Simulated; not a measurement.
**CrB2: the effect of starting spin order**

CrB2:

```
Cr B
1.0
     2.97000    0.00000    0.00000
    -1.48500    2.57210    0.00000
     0.00000    0.00000    3.07000
Cr B
1 2
Cartesian
  0.0000 0.0000 0.0000
  1.4850 0.8574 1.5350
  0.0000 1.7147 1.5350
```

Alike in all runs:

| Quantity | Value |
| --- | --- |
| Program | unnamed code |
| Task | single point |
| Functional | PBE |
| Potentials or basis | built-in PAW |
| Cutoff | 420 eV (not typed: the program's choice for these potentials) |
| k mesh | 10 × 10 × 9 |
| Occupations | fermi-dirac, width 0.05 eV |

One run gave: energy over the lowest run 27.7 meV/atom; pressure -8.7 GPa; final net moment 0.00 μB; final largest site moment 0.00 μB. Which starting spin order did it use?
A. random
B. spin off
C. fm

B.

```csv
starting spin order,spin,starting moments,energy over the lowest run (meV/atom),pressure (GPa),final net moment (μB),final largest site moment (μB)
spin off,no spin polarisation,-,27.7,-8.7,0.00,0.00
fm,"collinear spin, ferromagnetic start","[3.0, 0.0, 0.0] μB",0.0,-4.4,1.24,1.18
random,"collinear spin, random start","[2.77, 0.0, 0.0] μB",0.0,-4.4,1.24,1.18
```

Caveats: a cell with one magnetic atom can't hold antiferromagnetic order, which such compounds often take (some runs).

Timing: 3 timed runs behind this (PBE single point; inputs of 3 atoms) needed 0.69 to 3 s of wall time each, on 2 threads of Arm Neoverse V2. Launch command: `dft run input.yaml --threads 2 --pin off --max-ram 5632MiB --backend cpu --events-out ev --progress --plain --runs-dir out`. The hosts were shared, so the times are rough. The program was a development build.
